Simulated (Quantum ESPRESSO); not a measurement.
## PdPt under changes of volume

One of the cells (15.117 Å³/atom); the others are scaled copies at fixed shape and fractional positions:

```
Pt Pd
1.0
     1.38340    0.79871    4.56037
    -1.38340    0.79871    4.56037
     0.00000   -1.59741    4.56037
Pt Pd
1 1
Cartesian
  0.0000 0.0000 6.8406
  0.0000 0.0000 0.0000
```

The cell comes from a database or a generator and needn't be the stable form of this composition.

* Program: Quantum ESPRESSO 7.5
* Functional: LDA
* Potentials or basis: GBRV 1.5 LDA
* Cutoff: 612 eV
* Density cutoff: 4898 eV
* k mesh: 11 × 11 × 11
* Occupations: fermi-dirac, width 0.05 eV
* Spin: no spin polarisation

```csv
volume (Å³/atom),energy over the lowest point (meV/atom),pressure (GPa)
14.210,2.84,4.1
14.512,0.00,-1.8
14.814,7.59,-6.9
15.117,?,?
15.419,48.90,-15.3
15.721,80.40,-18.7
16.024,117.86,-21.6
```

Task: What does the run at 15.117 Å³/atom give?

Result: Energy over the lowest point 24.26 meV/atom; pressure -11.4 GPa.

Worked out: A Birch-Murnaghan fit of order 3 (a polynomial in V^(-2/3)) to the other rows has its minimum at 14.44 Å³/atom with B0 = V·E''(V) = 274 GPa and B' = 5.6 at fixed shape and positions, which overstates the stiffness. It gives 24.33 meV/atom at 15.117 Å³/atom, against the run's 24.26, and -dE/dV = -11.1 GPa, against -11.4.

Energies are extrapolated to zero smearing.

Timing: 7 timed runs behind this (LDA single point; inputs of 2 atoms) took 33 to 40 s of wall time each (median 34 s), on 2 MPI ranks of Intel Xeon 6975P-C (Granite Rapids). Launch command: `OMP_NUM_THREADS=1 mpirun -n 2 pw.x -nk 2 -in pw.in > pw.out`. The hosts were shared, so the times are rough.
